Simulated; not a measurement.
# HfTe2: a closer look at a trial structure, part 2 of 3

Aim: for this structure of HfTe2, compute bands, density of states and charges, tighten the relaxation and compute its phonons.

DFT PBE, scalar-relativistic, plane waves, PAW. Earlier steps stand in the parts before.

**3. Tight relaxation for the response runs, on the response runs' mesh and smearing**

Contents of input.yaml:

```yaml
crystal:
  lattice:
    - [3.9760547501, -2.9e-09, 0.0]
    - [-1.9880273726, 3.4433644219, 0.0]
    - [0.0, 0.0, 7.1964520761]
  atoms:
    - { symbol: Hf, position: [0.0, 0.0, 0.0] }
    - { symbol: Te, position: [0.3333333333, 0.6666666667, 0.2462866772] }
    - { symbol: Te, position: [0.6666666667, 0.3333333333, 0.7537133228] }
basis:
  ecutwfc: 420
kpoints:
  mp_grid: { grid: [12, 12, 8] }
hamiltonian:
  xc: pbe
scf:
  occupations: { method: fermi_dirac, width: 0.15 }
output:
  forces: true
  stress: true
  eigenvalues: true
relax:
  adjacent_minimum: "off"
  f_tol: 0.001
  max_steps: 60
  cell: { stress_tol: 0.01 }
```

Launch:

```sh
> dft run input.yaml --threads 1 --pin off --max-ram 2560MiB --backend cpu --events-out ev --progress --plain --runs-dir out
```

The program printed:

```text
Warning: RAYON_NUM_THREADS=1 ignored (pool sized by the plan → 1); use --threads N
band count auto-derived: 36 (N_el = 58.0; filled up to band 29; 35 by the electrons, moments and atoms)
Engine: dft, x86_64-unknown-linux-gnu
Pseudopotentials: kind: paw
Pseudopotential: Hf, paw, valence charge 26, recommended cutoff 420 eV (normal), Hf.paw
Pseudopotential: Te, paw, valence charge 16, recommended cutoff 420 eV (normal), Te.paw
Functional definition: PBE
  parameter kappa = 0.804
  parameter beta = 0.06672455060314922
  exchange = pbe_x(kappa = kappa, mu = beta*pi^2/3)
  correlation = pbe_c(beta = beta)
Crystal: 3 atoms, lattice volume = 98.527 Å³
Basis set: ecut = 420 eV, 1945 PW (Γ), exchange–correlation on 54×54×100 points (8 copies of the dense FFT grid, shifted against one another)
Bands: 36, of which v1, the nominal top of the filled ones, is band 29 counted from 1 (28 counted from 0)
Symmetry: 12 space group operations
Space group: P-3m1 (ITA 164), of the structure as read, at distance tolerance 4.6e-5 Å
k-points: 131 of 1152
Non-local potential: Hf, projectors of the file, l = 0: 3, l = 1: 2, l = 2: 2, l = 3: 3
Non-local potential: Te, projectors of the file, l = 0: 2, l = 1: 2, l = 2: 2, l = 3: 2
PAW form: soft (Blöchl's): semilocal exchange-correlation on the pseudo side does not see the compensation charge
PAW one-centre angular grid: Hf, 590 points (default); XC on 64 Gauss nodes
PAW one-centre angular grid: Te, 590 points (default); XC on 64 Gauss nodes
Initial density: superposition of atomic densities (neutral atoms: chi_scale 0, normalization atom), corrected by the library's trained network
Initial wavefunctions: pseudopotential atomic-orbital guess
Functional: x = pbe(κ = 0.804, μ = 0.2195149727645171), c = pbe(β = 0.06672455060314922)
SCF iter   1: F=—  HF=-29683.782719 eV  |F-HF|=—  |Δ(HF+E_count)|=         —  Δρ=1.37e-3  dr2=2.25e-3  ethr=1.77e-3  ⟨swp⟩=6.0  Hψ=18284  notcnv=0
preconditioner: auto → LDOS  [metal: Δε(μ)=0.015 eV  Ē_g=11.838 eV  σ=0.150 eV  W_gap=0.02  n_scr=22 (ndim 8)  ℏωp=20.5 eV  f_vac=0.124  D(μ)=0.70/eV (n_scr^D=2)  β→1.0]
SCF iter   2: F=—  HF=-29683.783326 eV  |F-HF|=—  |Δ(HF+E_count)|=   6.07e-4  Δρ=6.07e-4  dr2=6.83e-4  ethr=3.88e-6  ⟨swp⟩=2.7  Hψ=9624  notcnv=0
SCF iter   3: F=—  HF=-29683.783146 eV  |F-HF|=—  |Δ(HF+E_count)|=   1.80e-4  Δρ=2.91e-4  dr2=1.96e-4  ethr=1.18e-6  ⟨swp⟩=2.0  Hψ=8405  notcnv=0
SCF iter   4: F=—  HF=-29683.783101 eV  |F-HF|=—  |Δ(HF+E_count)|=   4.52e-5  Δρ=7.71e-5  dr2=1.03e-5  ethr=3.37e-7  ⟨swp⟩=2.0  Hψ=7908  notcnv=0
SCF iter   5: F=—  HF=-29683.783115 eV  |F-HF|=—  |Δ(HF+E_count)|=   1.44e-5  Δρ=1.36e-5  dr2=4.12e-7  ethr=1.77e-8  ⟨swp⟩=2.2  Hψ=6451  notcnv=0
SCF iter   6: F=-29683.783115 eV  HF=-29683.783115 eV  |F-HF|=1.43e-8  |Δ(HF+E_count)|=   2.23e-7  Δρ=4.88e-6  dr2=1.91e-8  ethr=1.72e-10  ⟨swp⟩=6.7  Hψ=19463  notcnv=0
SCF 1 converged in 6 iterations: F = -29683.783115 eV  dr2 = 1.91e-8
relax step   1: F+E_penalty+E_count = -29683.78311517 eV  Δ(F+E_penalty+E_count) = +0.000e0 eV  max|allowed force component| = 1.945e-2 eV/Å  Δτ_max = 0.0000 Å  P = -0.031 GPa  Ω = 98.527 Å³  (6 SCF iters, dr2 threshold 1.00e-7 eV, accepted)
Crystal: 3 atoms, lattice volume = 97.859 Å³
Basis set: ecut = 420 eV, 1921 PW (Γ), exchange–correlation on 54×54×100 points (8 copies of the dense FFT grid, shifted against one another)
Initial density: handed on by an earlier stage of this run
Initial wavefunctions: those handed on with the density
iter 1 solved again at ethr=1.03e-5 eV; its pass at ethr=3.10e-3 eV (dr2=5.95e-3 eV) is discarded
SCF iter   1: F=—  HF=-29683.784186 eV  |F-HF|=—  |Δ(HF+E_count)|=         —  Δρ=1.21e-3  dr2=6.59e-3  ethr=1.03e-5  ⟨swp⟩=2.0  Hψ=19925  notcnv=0
preconditioner: auto → LDOS  [metal: Δε(μ)=0.035 eV  Ē_g=11.843 eV  σ=0.150 eV  W_gap=0.06  n_scr=22 (ndim 8)  ℏωp=20.6 eV  f_vac=0.116  D(μ)=0.72/eV (n_scr^D=2)  β→1.0]
SCF iter   2: F=—  HF=-29683.786699 eV  |F-HF|=—  |Δ(HF+E_count)|=   2.51e-3  Δρ=1.97e-3  dr2=2.13e-2  ethr=1.03e-5  ⟨swp⟩=2.8  Hψ=8664  notcnv=0  recentre
SCF iter   3: F=—  HF=-29683.783130 eV  |F-HF|=—  |Δ(HF+E_count)|=   3.57e-3  Δρ=1.92e-4  dr2=8.03e-5  ethr=1.03e-5  ⟨swp⟩=2.0  Hψ=8473  notcnv=0
SCF iter   4: F=—  HF=-29683.783148 eV  |F-HF|=—  |Δ(HF+E_count)|=   1.80e-5  Δρ=2.12e-5  dr2=5.38e-7  ethr=1.38e-7  ⟨swp⟩=2.4  Hψ=6999  notcnv=0
SCF iter   5: F=—  HF=-29683.783149 eV  |F-HF|=—  |Δ(HF+E_count)|=   1.03e-6  Δρ=9.85e-6  dr2=8.66e-8  ethr=5.55e-11  ⟨swp⟩=8.6  Hψ=23216  notcnv=0
SCF iter   6: F=-29683.783149 eV  HF=-29683.783149 eV  |F-HF|=3.76e-9  |Δ(HF+E_count)|=   8.66e-8  Δρ=2.98e-6  dr2=4.32e-9  ethr=5.55e-11  ⟨swp⟩=5.0  Hψ=17428  notcnv=0
SCF 2 converged in 6 iterations: F = -29683.783149 eV  dr2 = 4.32e-9
relax step   2: F+E_penalty+E_count = -29683.78314912 eV  Δ(F+E_penalty+E_count) = -3.396e-5 eV  max|allowed force component| = 4.736e-2 eV/Å  Δτ_max = 0.0134 Å  P = -0.107 GPa  Ω = 97.859 Å³  energy of the carried Pulay correction = +1.131e-4 eV  (6 SCF iters, dr2 threshold 3.22e-8 eV, rejected (line search))
Crystal: 3 atoms, lattice volume = 98.232 Å³
iter 1 solved again at ethr=3.36e-6 eV; its pass at ethr=3.10e-3 eV (dr2=1.95e-3 eV) is discarded
SCF iter   1: F=—  HF=-29683.783747 eV  |F-HF|=—  |Δ(HF+E_count)|=         —  Δρ=7.08e-4  dr2=2.07e-3  ethr=3.36e-6  ⟨swp⟩=2.0  Hψ=19875  notcnv=0
preconditioner: auto → LDOS  [metal: Δε(μ)=0.011 eV  Ē_g=11.834 eV  σ=0.150 eV  W_gap=0.02  n_scr=22 (ndim 8)  ℏωp=20.5 eV  f_vac=0.121  D(μ)=0.69/eV (n_scr^D=2)  β→1.0]
SCF iter   2: F=—  HF=-29683.784650 eV  |F-HF|=—  |Δ(HF+E_count)|=   9.03e-4  Δρ=1.17e-3  dr2=7.37e-3  ethr=3.36e-6  ⟨swp⟩=2.9  Hψ=8699  notcnv=0  recentre
SCF iter   3: F=—  HF=-29683.783401 eV  |F-HF|=—  |Δ(HF+E_count)|=   1.25e-3  Δρ=1.29e-4  dr2=3.87e-5  ethr=3.36e-6  ⟨swp⟩=2.0  Hψ=8491  notcnv=0
SCF iter   4: F=—  HF=-29683.783417 eV  |F-HF|=—  |Δ(HF+E_count)|=   1.56e-5  Δρ=1.86e-5  dr2=3.47e-7  ethr=6.68e-8  ⟨swp⟩=2.0  Hψ=5479  notcnv=0
SCF iter   5: F=—  HF=-29683.783416 eV  |F-HF|=—  |Δ(HF+E_count)|=   1.52e-6  Δρ=7.30e-6  dr2=5.19e-8  ethr=5.98e-10  ⟨swp⟩=2.0  Hψ=8592  notcnv=0
SCF iter   6: F=—  HF=-29683.783415 eV  |F-HF|=—  |Δ(HF+E_count)|=   4.47e-8  Δρ=2.36e-6  dr2=4.72e-9  ethr=8.94e-11  ⟨swp⟩=2.0  Hψ=8514  notcnv=0
SCF iter   7: F=—  HF=-29683.783415 eV  |F-HF|=—  |Δ(HF+E_count)|=  7.31e-10  Δρ=5.51e-7  dr2=1.47e-10  ethr=8.14e-12  ⟨swp⟩=2.0  Hψ=8545  notcnv=0
SCF iter   8: F=—  HF=-29683.783415 eV  |F-HF|=—  |Δ(HF+E_count)|=  1.27e-10  Δρ=1.18e-7  dr2=7.64e-12  ethr=1.00e-12  ⟨swp⟩=2.1  Hψ=6789  notcnv=0
SCF iter   9: F=-29683.783415 eV  HF=-29683.783415 eV  |F-HF|=7.28e-12  |Δ(HF+E_count)|=  1.46e-11  Δρ=2.21e-8  dr2=2.78e-13  ethr=1.00e-12  ⟨swp⟩=6.3  Hψ=20279  notcnv=0
SCF 3 converged in 9 iterations: F = -29683.783415 eV  dr2 = 2.78e-13
relax step   3: F+E_penalty+E_count = -29683.78341549 eV  Δ(F+E_penalty+E_count) = -3.003e-4 eV  max|allowed force component| = 1.297e-4 eV/Å  Δτ_max = 0.0045 Å  P = -0.020 GPa  Ω = 98.232 Å³  energy of the carried Pulay correction = +4.990e-5 eV  (9 SCF iters, accepted)
Crystal: 3 atoms, lattice volume = 98.174 Å³
iter 1 solved again at ethr=8.99e-8 eV; its pass at ethr=3.10e-3 eV (dr2=5.22e-5 eV) is discarded
SCF iter   1: F=—  HF=-29683.783421 eV  |F-HF|=—  |Δ(HF+E_count)|=         —  Δρ=1.03e-4  dr2=5.44e-5  ethr=8.99e-8  ⟨swp⟩=2.0  Hψ=20585  notcnv=0
preconditioner: auto → LDOS  [metal: Δε(μ)=0.020 eV  Ē_g=11.840 eV  σ=0.150 eV  W_gap=0.03  n_scr=22 (ndim 8)  ℏωp=20.5 eV  f_vac=0.120  D(μ)=0.70/eV (n_scr^D=2)  β→1.0]
SCF iter   2: F=—  HF=-29683.783463 eV  |F-HF|=—  |Δ(HF+E_count)|=   4.26e-5  Δρ=1.62e-4  dr2=1.58e-4  ethr=8.99e-8  ⟨swp⟩=2.1  Hψ=8545  notcnv=0
SCF iter   3: F=—  HF=-29683.783438 eV  |F-HF|=—  |Δ(HF+E_count)|=   2.51e-5  Δρ=1.53e-5  dr2=5.61e-7  ethr=8.99e-8  ⟨swp⟩=2.0  Hψ=7406  notcnv=0
SCF iter   4: F=—  HF=-29683.783436 eV  |F-HF|=—  |Δ(HF+E_count)|=   1.98e-6  Δρ=4.55e-6  dr2=2.17e-8  ethr=9.68e-10  ⟨swp⟩=2.0  Hψ=8429  notcnv=0
SCF iter   5: F=-29683.783436 eV  HF=-29683.783436 eV  |F-HF|=6.84e-10  |Δ(HF+E_count)|=   8.90e-9  Δρ=7.43e-7  dr2=6.45e-10  ethr=5.02e-12  ⟨swp⟩=6.2  Hψ=20290  notcnv=0
SCF 4 converged in 5 iterations: F = -29683.783436 eV  dr2 = 6.45e-10
relax step   4: F+E_penalty+E_count = -29683.78343611 eV  Δ(F+E_penalty+E_count) = -2.061e-5 eV  max|allowed force component| = 7.624e-4 eV/Å  Δτ_max = 0.0003 Å  P = -0.001 GPa  Ω = 98.174 Å³  energy of the carried Pulay correction = +5.959e-5 eV  (5 SCF iters, dr2 threshold 2.91e-9 eV, accepted)
Crystal: 3 atoms, lattice volume = 98.189 Å³
iter 1 solved again at ethr=2.47e-9 eV; its pass at ethr=3.10e-3 eV (dr2=1.44e-6 eV) is discarded
SCF iter   1: F=—  HF=-29683.783414 eV  |F-HF|=—  |Δ(HF+E_count)|=         —  Δρ=2.83e-5  dr2=1.44e-6  ethr=2.47e-9  ⟨swp⟩=3.0  Hψ=21409  notcnv=0
preconditioner: auto → LDOS  [metal: Δε(μ)=0.020 eV  Ē_g=11.839 eV  σ=0.150 eV  W_gap=0.03  n_scr=22 (ndim 8)  ℏωp=20.5 eV  f_vac=0.121  D(μ)=0.70/eV (n_scr^D=2)  β→1.0]
SCF iter   2: F=—  HF=-29683.783435 eV  |F-HF|=—  |Δ(HF+E_count)|=   2.16e-5  Δρ=3.52e-5  dr2=5.03e-6  ethr=2.47e-9  ⟨swp⟩=2.9  Hψ=8815  notcnv=0
SCF iter   3: F=—  HF=-29683.783434 eV  |F-HF|=—  |Δ(HF+E_count)|=   9.59e-7  Δρ=3.93e-6  dr2=5.19e-8  ethr=2.47e-9  ⟨swp⟩=2.0  Hψ=8454  notcnv=0
SCF iter   4: F=—  HF=-29683.783434 eV  |F-HF|=—  |Δ(HF+E_count)|=   9.85e-9  Δρ=1.11e-6  dr2=1.76e-9  ethr=8.95e-11  ⟨swp⟩=2.0  Hψ=5504  notcnv=0
SCF iter   5: F=—  HF=-29683.783434 eV  |F-HF|=—  |Δ(HF+E_count)|=  2.47e-10  Δρ=3.63e-7  dr2=1.37e-10  ethr=3.03e-12  ⟨swp⟩=2.0  Hψ=8597  notcnv=0
SCF iter   6: F=—  HF=-29683.783434 eV  |F-HF|=—  |Δ(HF+E_count)|=  1.24e-10  Δρ=1.00e-7  dr2=1.03e-11  ethr=1.00e-12  ⟨swp⟩=2.0  Hψ=7575  notcnv=0
SCF iter   7: F=-29683.783434 eV  HF=-29683.783434 eV  |F-HF|=1.82e-11  |Δ(HF+E_count)|=  1.09e-11  Δρ=2.70e-8  dr2=4.04e-13  ethr=1.00e-12  ⟨swp⟩=6.0  Hψ=18399  notcnv=0
SCF 5 converged in 7 iterations: F = -29683.783434 eV  dr2 = 4.04e-13
relax step   5: F+E_penalty+E_count = -29683.78343448 eV  Δ(F+E_penalty+E_count) = +1.633e-6 eV  max|allowed force component| = 1.019e-4 eV/Å  Δτ_max = 0.0004 Å  P = +0.003 GPa  Ω = 98.189 Å³  energy of the carried Pulay correction = +5.704e-5 eV  (7 SCF iters, accepted)
Crystal: 3 atoms, lattice volume = 98.244 Å³
iter 1 solved again at ethr=3.14e-8 eV; its pass at ethr=3.10e-3 eV (dr2=1.82e-5 eV) is discarded
SCF iter   1: F=—  HF=-29683.783410 eV  |F-HF|=—  |Δ(HF+E_count)|=         —  Δρ=8.16e-5  dr2=1.88e-5  ethr=3.14e-8  ⟨swp⟩=2.4  Hψ=20908  notcnv=0
preconditioner: auto → LDOS  [metal: Δε(μ)=0.020 eV  Ē_g=11.839 eV  σ=0.150 eV  W_gap=0.03  n_scr=22 (ndim 8)  ℏωp=20.5 eV  f_vac=0.122  D(μ)=0.70/eV (n_scr^D=2)  β→1.0]
SCF iter   2: F=—  HF=-29683.783444 eV  |F-HF|=—  |Δ(HF+E_count)|=   3.36e-5  Δρ=1.19e-4  dr2=6.86e-5  ethr=3.14e-8  ⟨swp⟩=2.9  Hψ=8737  notcnv=0
SCF iter   3: F=—  HF=-29683.783428 eV  |F-HF|=—  |Δ(HF+E_count)|=   1.57e-5  Δρ=8.45e-6  dr2=1.52e-7  ethr=3.14e-8  ⟨swp⟩=2.0  Hψ=8466  notcnv=0
SCF iter   4: F=—  HF=-29683.783427 eV  |F-HF|=—  |Δ(HF+E_count)|=   1.57e-6  Δρ=2.76e-6  dr2=9.84e-9  ethr=2.63e-10  ⟨swp⟩=3.0  Hψ=10057  notcnv=0
SCF iter   5: F=—  HF=-29683.783427 eV  |F-HF|=—  |Δ(HF+E_count)|=   2.00e-9  Δρ=9.67e-7  dr2=1.11e-9  ethr=1.70e-11  ⟨swp⟩=2.0  Hψ=8608  notcnv=0
SCF iter   6: F=—  HF=-29683.783427 eV  |F-HF|=—  |Δ(HF+E_count)|=  8.22e-10  Δρ=2.40e-7  dr2=6.44e-11  ethr=1.92e-12  ⟨swp⟩=2.0  Hψ=8528  notcnv=0
SCF iter   7: F=—  HF=-29683.783427 eV  |F-HF|=—  |Δ(HF+E_count)|=    0.00e0  Δρ=6.17e-8  dr2=2.57e-12  ethr=1.00e-12  ⟨swp⟩=1.0  Hψ=4716  notcnv=0
SCF iter   8: F=-29683.783427 eV  HF=-29683.783427 eV  |F-HF|=0.00e0  |Δ(HF+E_count)|=  3.64e-12  Δρ=1.60e-8  dr2=2.08e-13  ethr=1.00e-12  ⟨swp⟩=6.0  Hψ=18948  notcnv=0
SCF 6 converged in 8 iterations: F = -29683.783427 eV  dr2 = 2.08e-13
relax step   6: F+E_penalty+E_count = -29683.78342652 eV  Δ(F+E_penalty+E_count) = +7.959e-6 eV  max|allowed force component| = 4.572e-4 eV/Å  Δτ_max = 0.0010 Å  P = +0.004 GPa  Ω = 98.244 Å³  energy of the carried Pulay correction = +4.787e-5 eV  (8 SCF iters, accepted)
Initial wavefunctions: pseudopotential atomic-orbital guess (no wavefunctions were taken with the density)
iter 1 solved again at ethr=5.13e-7 eV; its pass at ethr=3.10e-3 eV (dr2=2.97e-4 eV) is discarded
SCF iter   1: F=—  HF=-29683.783357 eV  |F-HF|=—  |Δ(HF+E_count)|=         —  Δρ=3.85e-6  dr2=4.94e-9  ethr=5.13e-7  ⟨swp⟩=3.3  Hψ=28667  notcnv=0
eigensolver tolerance schedule: the retry pair's looser diagonalisation over-reported the residual by 60164.61 of it (diagonalisation noise at an unbounded share of the residual, at the tolerance the schedule requests for it); recorded, not acted on — ethr = c·dr2/N_el stays at c = 1.0e-1
SCF iter   2: F=—  HF=-29683.783380 eV  |F-HF|=—  |Δ(HF+E_count)|=   2.29e-5  Δρ=2.18e-6  dr2=1.40e-8  ethr=8.52e-12  ⟨swp⟩=4.0  Hψ=12204  notcnv=0
SCF iter   3: F=—  HF=-29683.783380 eV  |F-HF|=—  |Δ(HF+E_count)|=   6.69e-9  Δρ=1.26e-6  dr2=1.53e-9  ethr=8.52e-12  ⟨swp⟩=2.3  Hψ=8728  notcnv=0
SCF iter   4: F=—  HF=-29683.783380 eV  |F-HF|=—  |Δ(HF+E_count)|=  4.66e-10  Δρ=3.43e-7  dr2=5.84e-11  ethr=2.63e-12  ⟨swp⟩=2.0  Hψ=8522  notcnv=0
SCF iter   5: F=—  HF=-29683.783380 eV  |F-HF|=—  |Δ(HF+E_count)|=  2.18e-11  Δρ=1.20e-7  dr2=2.18e-11  ethr=1.00e-12  ⟨swp⟩=1.0  Hψ=4716  notcnv=0
SCF iter   6: F=-29683.783380 eV  HF=-29683.783380 eV  |F-HF|=1.09e-11  |Δ(HF+E_count)|=  7.28e-12  Δρ=2.02e-8  dr2=3.83e-13  ethr=1.00e-12  ⟨swp⟩=5.6  Hψ=22173  notcnv=0
SCF 7 converged in 6 iterations: F = -29683.783380 eV  dr2 = 3.83e-13
relax step   7: F+E_penalty+E_count = -29683.78337983 eV  Δ(F+E_penalty+E_count) = +4.668e-5 eV  max|allowed force component| = 4.713e-4 eV/Å  Δτ_max = 0.0000 Å  P = +0.004 GPa  Ω = 98.244 Å³  stress off target by 4.41e-3 GPa  SCF on the basis re-selected at this cell (its energy is not comparable with the rows above)  (6 SCF iters)
basis re-selected at this cell: Δ(F+E_penalty+E_count) = +4.668e-5 eV, ΔP = +0.000 GPa vs the last step (what re-selecting the basis moved, of the pressure what is left beyond the Pulay correction that the steps carried, after the strain that the cell walked since its last selection, with what the two solves' SCF thresholds leave and, on support functions, any second-order correction that the steps lacked; it is no measure of the basis error at this ecutwfc). This SCF's stress stands 4.41e-3 GPa from its target on what of the cell is left free (relax.cell.stress_tol is 1.00e-2 GPa) and its largest allowed force component is 4.71e-4 eV/Å (relax.f_tol is 1.00e-3 eV/Å): within both
SCF converged after 6 iterations
Free energy (F): -29683.783380 eV
Harris-Foulkes:  -29683.783380 eV  (|F-HF|=1.09e-11)
Internal energy: -29683.727836 eV  (E = F + TS)
E sigma→0 (E₀):  -29683.755608 eV
Entropy (-TS):   -0.055543 eV (-18.514 meV/atom)
Fermi energy:    9.963190 eV
--- Per-component energies (eV) ---
  E_band       = -716.863248
  E_kinetic    = 780.721749
  E_local      = -10855.010024  (includes V_loc(G=0)·N_el)
  E_nonlocal   = -1864.608845
  E_hartree    = 5514.759512
  E_xc         = -547.335218
  E_vxc        = -472.812466  (∫ρ·V_xc dr)
  E_paw        = -16251.461720  (= ΣΔE_a)
  E_vpaw       = 665.327627  (= ΣTr[D̂ρ^β])
  E_aug_tail   = -0.000362  (compensation charges beyond the density's cutoff)
  E_ewald      = -6460.792927
  E_smearing   = -0.055543  (= −TS)
  E_closure    = 0.000000  (closes the sum)
  Σ components = -29683.783380   (vs F -29683.783380, Δ=0.00e0)
--- Forces (eV/Å), atoms counted from 1 ---
  atom   1  Hf     0.00000000     0.00000000     0.00000000
  atom   2  Te    -0.00000000    -0.00000000     0.00047135
  atom   3  Te     0.00000000     0.00000000    -0.00047135
  max |Σ_I F_I| component: 2.31e-18 eV/Å
--- Stress (GPa, compression-positive) ---
        0.003890       0.000000       0.000000
        0.000000       0.003890      -0.000000
        0.000000      -0.000000       0.004406
  P = ⅓ Tr σ = 0.0041 GPa (0.041 kbar)
--- Band table (eV; the first three rows and the last of 131) ---
  k-point 0: bands = ["-52.9192", "-26.3767", "-26.3767", "-26.3737", "-26.3737", "-26.3565", "-26.3565", "-26.3558", "-26.3558", "-26.3466", "-26.3457", "-21.5238", "-21.5238", "-21.5218", "-2.9155", "-2.8933", "-2.8906", "-2.8782", "-2.8782", "-2.8729", "-2.8729", "-2.0189", "-0.8276", "5.0771", "7.9657", "7.9657", "9.5855", "10.3829", "10.3829", "10.7976", "10.9517", "10.9517", "13.9583", "13.9583", "14.0678", "14.5155"]
  k-point 1: bands = ["-52.9192", "-26.3767", "-26.3767", "-26.3737", "-26.3737", "-26.3565", "-26.3565", "-26.3558", "-26.3558", "-26.3466", "-26.3457", "-21.5238", "-21.5238", "-21.5218", "-2.9156", "-2.8933", "-2.8907", "-2.8782", "-2.8782", "-2.8729", "-2.8729", "-1.9996", "-0.8624", "5.1737", "7.9698", "7.9698", "9.2656", "10.3665", "10.3665", "10.9502", "10.9502", "10.9526", "13.9950", "13.9950", "14.2685", "14.5540"]
  k-point 2: bands = ["-52.9192", "-26.3768", "-26.3768", "-26.3736", "-26.3736", "-26.3564", "-26.3564", "-26.3558", "-26.3558", "-26.3465", "-26.3458", "-21.5238", "-21.5238", "-21.5218", "-2.9157", "-2.8933", "-2.8909", "-2.8782", "-2.8782", "-2.8729", "-2.8729", "-1.9482", "-0.9502", "5.4380", "7.9799", "7.9799", "8.6437", "10.3274", "10.3274", "10.9466", "10.9466", "11.1546", "14.0857", "14.0857", "14.5608", "14.8854"]
  k-point 130: bands = ["-52.9176", "-26.3761", "-26.3725", "-26.3725", "-26.3712", "-26.3574", "-26.3574", "-26.3561", "-26.3561", "-26.3433", "-26.3433", "-21.5718", "-21.5718", "-21.4987", "-2.9049", "-2.9035", "-2.8800", "-2.8800", "-2.8794", "-2.8794", "-2.8728", "-0.4373", "-0.4373", "5.8847", "6.2848", "6.2848", "7.2923", "7.9412", "7.9412", "11.5950", "11.8323", "11.8323", "14.2005", "14.2005", "15.6364", "16.1517"]
--- Relaxed structure (6 steps of the walk, 5 accepted, 1 SCFs on fresh bases) ---
  F+E_penalty+E_count = -29683.78337983 eV   max|allowed force component| = 4.713e-4 eV/Å   (the final SCF, on the basis selected at the relaxed cell)
  cell:  # Å, volume = 98.2436 Å³
    - [3.9671893100095623, -2.8581210764185812e-9, -4.719446304053647e-20]
    - [-1.9835946525295756, 3.4356867255194006, 9.438892619890249e-20]
    - [-8.541952071833582e-20, 1.4795095033475783e-19, 7.207881717221124]
  atoms:
    - { symbol: Hf, position: [-2.333348231480625e-34, -5.986432592478044e-35, -1.0043858288505134e-20] }
    - { symbol: Te, position: [0.3333333333333333, 0.6666666666666666, 0.2467620525635228] }
    - { symbol: Te, position: [0.6666666666666666, 0.3333333333333333, 0.7532379474364772] }
```

It took 72 s on 1 thread of AMD EPYC 9R45 (Zen 5), shared host; peak memory 0.66 GiB.

Step by step:

| step | energy from step 1 (eV/cell) | largest force component (eV/Å) | pressure (GPa) | volume (Å³) |
| --- | --- | --- | --- | --- |
| 1 | 0.0000 | 0.0194 | -0.03 | 98.53 |
| 2 | 0.0000 | 0.0474 | -0.11 | 97.86 |
| 3 | -0.0003 | 0.0001 | -0.02 | 98.23 |
| 4 | -0.0003 | 0.0008 | 0.00 | 98.17 |
| 5 | -0.0003 | 0.0001 | 0.00 | 98.19 |
| 6 | -0.0003 | 0.0005 | 0.00 | 98.24 |
| 7 | -0.0003 | 0.0005 | 0.00 | 98.24 |

Step 1 is the start. Step 7 repeats the geometry before it on a plane-wave basis chosen anew for that cell, so its energy need not be comparable with the rows above. Step 2 was tried and not accepted.

|  | before | after | change |
| --- | --- | --- | --- |
| a (Å) | 3.976 | 3.967 | -0.2 % |
| b (Å) | 3.976 | 3.967 | -0.2 % |
| c (Å) | 7.196 | 7.208 | +0.2 % |
| volume (Å³/atom) | 32.84 | 32.75 | -0.3 % |
| shortest distance (Å) | 2.900 | 2.900 | 0.0 % |
| space group (0.01 Å) | P-3m1 | P-3m1 | same |

The run keeps the 12 symmetry operations of the start, so it could not have lowered the symmetry.

[end of part 2 of 3]
